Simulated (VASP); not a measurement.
A run of VASP 6.6.1 is set up as follows.

The input INCAR:

```
SYSTEM = SnSeS
PREC = Accurate
ENCUT = 520
EDIFF = 1E-7
ISMEAR = 0
SIGMA = 0.02
LREAL = .False.
LASPH = .True.
NELM = 100
ALGO = Fast
ISIF = 2
LWAVE = .False.
LCHARG = .False.
GGA = PS
NBANDS = 20
```

The input KPOINTS:

```
regular mesh
0
Gamma
  9 9 4
  0 0 0
```

File POSCAR:

```
SnSeS
1.0
    3.9413316745      0.0000000000      0.0000000000
   -1.9706658373      3.2472153703      0.0377420361
    0.0000000000      0.0737590499      6.7851325449
Sn Se S
1 1 1
Direct
    0.3133497927      0.6266995954      0.0306269963
    0.0208128900      0.0416257799      0.7452677037
    0.6658373173      0.3316746246      0.2241062999
```

Potentials or basis: VASP PAW PBE potentials, release 64 (Sn_d, Se, S).

Run with:

```console
$ cat potpaw_PBE.64/Sn_d/POTCAR potpaw_PBE.64/Se/POTCAR potpaw_PBE.64/S/POTCAR > POTCAR
$ mpirun -np 1 vasp_std > vasp.out
```

(1) What does it give for the band gap on the k mesh?

(2) Predict the pressure.

(3) Estimate the largest force.

## Answers

(1) none (metal or under the smearing width).

(2) -4.6 GPa.

(3) 2.458 eV/Å.

Caveat: the PAW data sets were made with another functional, which shifts forces and pressure a little; this functional lacks dispersion, which binds the layers, so the pressure and a relaxed spacing across them are unreliable.

Timing: the PBEsol single point behind this (3 atoms in its input) took 2.3 min (wall time) on one MPI rank of Intel Xeon Platinum 8488C (Sapphire Rapids). The host was shared with other jobs, which can slow a run.
